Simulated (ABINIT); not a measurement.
The system is HfPd.

```xyz
2
Lattice="3.3056 0.0000 0.0000 0.0000 3.3056 0.0000 0.0000 0.0000 3.3056" Properties=species:S:1:pos:R:3 pbc="T T T"
Hf    0.0000    0.0000    0.0000
Pd    1.6528    1.6528    1.6528
```

The cell comes from a database or a generator and needn't be the stable form of this composition.

Base run:

| Item | Value |
| --- | --- |
| Program | ABINIT 10.8.3 (patched build) |
| Functional | WC |
| Potentials or basis | JTH PAW PBE v2.0 |
| Cutoff | 626 eV |
| k mesh | 8 × 8 × 8 |
| Occupations | fermi-dirac, width 0.05 eV |
| Spin | no spin polarisation |

Its results: band gap on the k mesh none (metal or under the smearing width); pressure -2.6 GPa.

Question: After a change of settings the same cell gave: band gap on the k mesh none (metal or under the smearing width); pressure 9.2 GPa. Which change was it?
A. functional from WC to BLYP
B. functional from WC to PW91
C. functional from WC to PBEsol; k mesh from 8 × 8 × 8 to 5 × 5 × 5
D. functional from WC to LDA; potentials or basis from JTH PAW PBE v2.0 to JTH PAW LDA v2.0

Answer: A.

BLYP binds less tightly than WC, so the same cell stands under more pressure.

Caveats: the PAW data sets were made with another functional, which shifts forces and pressure a little; spin-orbit coupling is left out, which moves the levels of the heavy elements.

Runs at the PBE level aren't shown here.

Run times: 6 timed runs behind this (inputs of 2 atoms) took 43 s to 2 min of wall time each (median 1.9 min), on one thread of Arm Neoverse V1. Of these: PBEsol single point, 43 s; LDA band structure, 92 s; PW91 band structure, 1.9 min; WC band structure, 2 min; BLYP band structure, 2 min. Launch command: `abinit run.abi > log 2>&1`. This isn't a like-for-like benchmark. The hosts were shared, so the times are rough.
